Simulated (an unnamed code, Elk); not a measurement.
**unnamed-code LAPW against Elk on TiOs**

```xyz
2
Lattice="3.0800 0.0000 0.0000 0.0000 3.0800 0.0000 0.0000 0.0000 3.0800" Properties=species:S:1:pos:R:3 pbc="T T T"
Ti    1.5400    1.5400    1.5400
Os    0.0000    0.0000    0.0000
```

Atom numbers follow the list: Ti1, Os2.

The cell is COD entry 1537945, as deposited and not checked against the literature; nothing was relaxed.

Spin–orbit coupling is left out, though it moves levels of the heavy atoms by tenths of an eV or more.

Levels of theory: DFT, PBE, all-electron LAPW, scalar-relativistic (unnamed code); DFT, PBE, all-electron APW+lo, Dirac cores, scalar-relativistic bands (Elk 11.2.3 with local patches).

For LAPW: a Γ-centred 13×13×13 k mesh, Fermi–Dirac smearing of 0.03 eV, basis error target 0.5 meV/atom, no spin polarisation. Elk uses a Γ-centred 11×11×11 k mesh, Fermi–Dirac smearing of 0.0544 eV, R·Kmax = 8 on the mean sphere radius, lmax = 10.

Levels are in eV from the Fermi level of each run, named by the unnamed code's filling and matched by band index.

Question: Give the gap or its absence and band levels at some symmetry points as each program finds them.

Answer: Gap: none: bands cross the Fermi level, a metal.
```
                                         quantity  unnamed    Elk  difference
third level below zero at M (0.500, 0.500, 0.000)  -5.344  -5.343      +0.001
  highest filled level at M (0.500, 0.500, 0.000)  -3.194  -3.183      +0.011
    lowest empty level at M (0.500, 0.500, 0.000)   0.877   0.880      +0.003
     third empty level at M (0.500, 0.500, 0.000)   1.109   1.117      +0.008
third level below zero at R (0.500, 0.500, 0.500)  -1.576  -1.569      +0.007
    lowest empty level at R (0.500, 0.500, 0.500)   1.325   1.336      +0.011
     third empty level at R (0.500, 0.500, 0.500)   2.999   3.011      +0.012
third level below zero at X (0.000, 0.500, 0.000)  -1.668  -1.655      +0.013
  highest filled level at X (0.000, 0.500, 0.000)  -0.134  -0.114      +0.020
    lowest empty level at X (0.000, 0.500, 0.000)   0.626   0.650      +0.024
     third empty level at X (0.000, 0.500, 0.000)   1.912   1.952      +0.040
```

Question: How closely do the listed levels (all under 8 eV) agree, and where least?

Answer: On average within 14 meV; the largest difference is 40 meV, for the third empty level at X (0.000, 0.500, 0.000). Mesh, smearing or basis can differ between the runs, so the differences give a measure of numerical error and don't rank the programs.

Wall-clock with 2 atoms in the input: unnamed code, 47 s on one thread of Intel Xeon Platinum 8488C (Sapphire Rapids). Time covers all that its run computed. The hosts were shared, so times are rough. The unnamed code was a development build.
